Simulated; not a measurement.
Runs of the program on MnAu. The structure is tetragonal, space group P4/mmm (No. 123). The conventional cell has a = 3.189 Å, b = 3.189 Å, c = 3.310 Å, α = 90.00°, β = 90.00°, γ = 90.00°. Au (site symmetry 4/mmm) has 8 Mn at 2.80 Å and 4 Au at 3.19 Å as nearest neighbours. Mn (site symmetry 4/mmm) is surrounded by 8 Au at 2.80 Å and 4 Mn at 3.19 Å. The cell comes from a database or a generator and needn't be the stable form of this composition.

```tsv
potentials or basis	cutoff (eV)	basis error allowed	pressure (GPa)	moment (μB)
all-electron LAPW, scalar-relativistic	248	0.001 eV/atom	-7.8	4.11
all-electron LAPW, inner shells corrected to Dirac's equation	248	0.001 eV/atom	-7.8	4.11
all-electron PAW datasets made for the crystal	260	-	-7.8	4.11
all-electron LAPW, non-relativistic	248	0.001 eV/atom	(a)	3.99
```

Alike in all rows: task band structure; level PBEsol; spin collinear, ferromagnetic start; cell as given; k mesh 8 × 8 × 8; smearing fermi-dirac 0.05 eV.

**Question.** Fill in the values left out.

**Answer.** (a) 6.1.

Caveats: relativity is left out, which matters for the heavier elements (some runs).

The runs don't all hold the same shells in valence.

Time and hardware: 4 timed runs behind this (PBEsol band structure; inputs of 2 atoms) needed 22 to 35 s of wall time each, on 2 threads of Arm Neoverse V2. Launch command: `dft run input.yaml --threads 2 --pin off --max-ram 6144MiB --backend cpu --events-out ev --progress --plain --runs-dir out`. The hosts were shared with other jobs. The program was a development build.
